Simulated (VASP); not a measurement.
A run of VASP 6.6.1 is set up as follows.

File POSCAR:

```
NdAl
1.0
    3.7300000000      0.0000000000      0.0000000000
    0.0000000000      3.7300000000      0.0000000000
    0.0000000000      0.0000000000      3.7300000000
Nd Al
1 1
Direct
    0.5000000000      0.5000000000      0.5000000000
    0.0000000000      0.0000000000      0.0000000000
```

INCAR.step1

```
SYSTEM = NdAl
PREC = Accurate
ENCUT = 520
EDIFF = 1E-7
ISMEAR = 1
SIGMA = 0.1
LREAL = .FALSE.
LASPH = .TRUE.
NELM = 120
ALGO = Fast
ISIF = 2
LWAVE = .FALSE.
LCHARG = .TRUE.
ISPIN = 2
MAGMOM = 3 0
LMAXMIX = 6
LDAU = .TRUE.
LDAUTYPE = 2
LDAUL = 3 -1
LDAUU = 4 0
LDAUJ = 0 0
LDAUPRINT = 1
GGA = PE
```

File KPOINTS.step1:

```
regular mesh
0
G
  7 7 7
  0 0 0
```

The input INCAR.step2:

```
SYSTEM = NdAl
PREC = Accurate
ENCUT = 520
EDIFF = 1E-7
ISMEAR = -5
SIGMA = 0.1
LREAL = .FALSE.
LASPH = .TRUE.
NELM = 120
ALGO = Fast
ISIF = 2
LWAVE = .FALSE.
LCHARG = .FALSE.
ISPIN = 2
MAGMOM = 3 0
LORBIT = 10
LMAXMIX = 6
LDAU = .TRUE.
LDAUTYPE = 2
LDAUL = 3 -1
LDAUU = 4 0
LDAUJ = 0 0
LDAUPRINT = 1
GGA = PE
NEDOS = 1001
ICHARG = 11
```

File KPOINTS.step2:

```
regular mesh
0
G
  11 11 11
  0 0 0
```

Potentials or basis: VASP PAW PBE potentials, release 64 (Nd_3, Al), 4f in core.

Launch:

```console
$ cat potpaw_PBE.64/Nd_3/POTCAR potpaw_PBE.64/Al/POTCAR > POTCAR
$ cp INCAR.step1 INCAR
$ cp KPOINTS.step1 KPOINTS
$ mpirun -np 1 vasp_std > vasp.out
$ cp INCAR.step2 INCAR
$ cp KPOINTS.step2 KPOINTS
$ mpirun -np 1 vasp_std > vasp.out
```

Predict the net moment.

0.00 μB per cell.

States per cell in windows of 1 eV (zero at the Fermi level; states under -8 eV left out):
```tsv
from (eV)	up	down	Nd1_d_down	Nd1_d_up	Al2_p_up	Al2_p_down	Al2_s_down	Al2_s_up
-8.0	0.00	0.00	0.00	0.00	0.00	0.00	0.00	0.00
-7.0	0.09	0.09	0.00	0.00	0.00	0.00	0.02	0.02
-6.0	0.25	0.25	0.01	0.01	0.00	0.00	0.05	0.05
-5.0	0.87	0.87	0.06	0.06	0.01	0.01	0.20	0.20
-4.0	0.06	0.06	0.01	0.01	0.00	0.00	0.01	0.01
-3.0	0.41	0.41	0.06	0.06	0.03	0.03	0.00	0.00
-2.0	0.79	0.79	0.14	0.14	0.07	0.07	0.01	0.01
-1.0	0.77	0.77	0.21	0.21	0.05	0.05	0.01	0.01
0.0	0.95	0.95	0.35	0.35	0.04	0.04	0.02	0.02
1.0	0.96	0.96	0.35	0.35	0.07	0.07	0.01	0.01
2.0	0.85	0.85	0.40	0.40	0.02	0.02	0.00	0.00
3.0	0.59	0.59	0.25	0.25	0.02	0.02	0.02	0.02
4.0	0.62	0.62	0.27	0.27	0.03	0.03	0.03	0.03
5.0	1.00	1.00	0.46	0.46	0.05	0.05	0.03	0.03
6.0	0.78	0.78	0.28	0.28	0.06	0.06	0.01	0.01
7.0	0.26	0.27	0.10	0.10	0.01	0.01	0.00	0.00
```

Caveat: the magnetic or orbital state may not be the lowest; U is put on an f shell that these potentials keep in the core, so it has next to no effect. The state reached can hang on the start; a lower one may exist.

Timing: the VASP run behind this (2 atoms in its input) took 2.6 min on one MPI rank of AMD EPYC 7571. The host was shared with other jobs, which can slow a run.
